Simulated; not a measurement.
The system is CrBrO.

```xyz
6
Lattice="3.2320 0.0000 0.0000 0.0000 3.8630 0.0000 0.0000 0.0000 8.3600" Properties=species:S:1:pos:R:3 pbc="T T T"
Br    1.6160    0.0000    5.6848
Br    0.0000    1.9315    2.6752
Cr    0.0000    0.0000    7.5073
Cr    1.6160    1.9315    0.8527
O     1.6160    0.0000    0.2926
O     0.0000    1.9315    8.0674
```

- Program: an electronic-structure code
- Task: relaxation of cell and atoms
- Functional: PBEsol
- Potentials or basis: built-in PAW
- Cutoff: 420 eV (not typed: the program's choice for these potentials)
- k mesh: 8 × 7 × 4
- Occupations: fermi-dirac, width 0.05 eV
- Spin: collinear spin, ferromagnetic start
- Starting moments: [0.0, 0.0, 3.0, 3.0, 0.0, 0.0] μB

At the start: volume 17.40 Å³/atom.

Where does the relaxation end?

It ends after 7 steps and the volume is 17.49 Å³/atom (+0.6 %); space group Pmmn (No. 59, to 0.05 Å); moment 6.00 μB per cell.

The path:
```
step  energy change (eV)  largest force (eV/Å)  volume (Å³)
   1              0.0000                1.0782       104.38
   2             -0.0892                0.4966       105.59
   3             -0.1278                0.1080       105.29
   4             -0.1286                0.0227       105.22
   5             -0.1291                0.0045       105.01
   6             -0.1292                0.0005       104.96
   7             -0.1304                0.0004       104.96
```

Final structure:
```
CELL_PARAMETERS angstrom
3.25416 0.00000 0.00000
0.00000 3.83192 0.00000
0.00000 0.00000 8.41755
ATOMIC_POSITIONS crystal
Br 0.50000 0.00000 0.68422
Br 0.00000 0.50000 0.31578
Cr 0.00000 0.00000 0.90190
Cr 0.50000 0.50000 0.09810
O 0.50000 0.00000 0.04683
O 0.00000 0.50000 0.95317
```

Caveat: the plane-wave basis is chosen anew once the cell has moved, so the energies of steps on either side of that aren't comparable; this functional lacks dispersion, which binds the layers, so the pressure and a relaxed spacing across them are unreliable; only a ferromagnetic start was run, and an antiferromagnetic order may lie lower in energy; the PAW data sets come from PBE, with cores solved anew for the run's functional, which leaves a small shift of forces and pressure.

A run of the PBEsol cell relaxation behind this (6 atoms in its input) took 2.6 min (wall time) on one thread of Intel Xeon at 2.3 GHz, with a peak memory of 0.66 GiB. Launch command: `dft run input.yaml --threads 1 --pin off --max-ram 3584MiB --backend cpu --events-out ev --progress --plain --runs-dir out`. The host was shared with other jobs. The program was a development build.
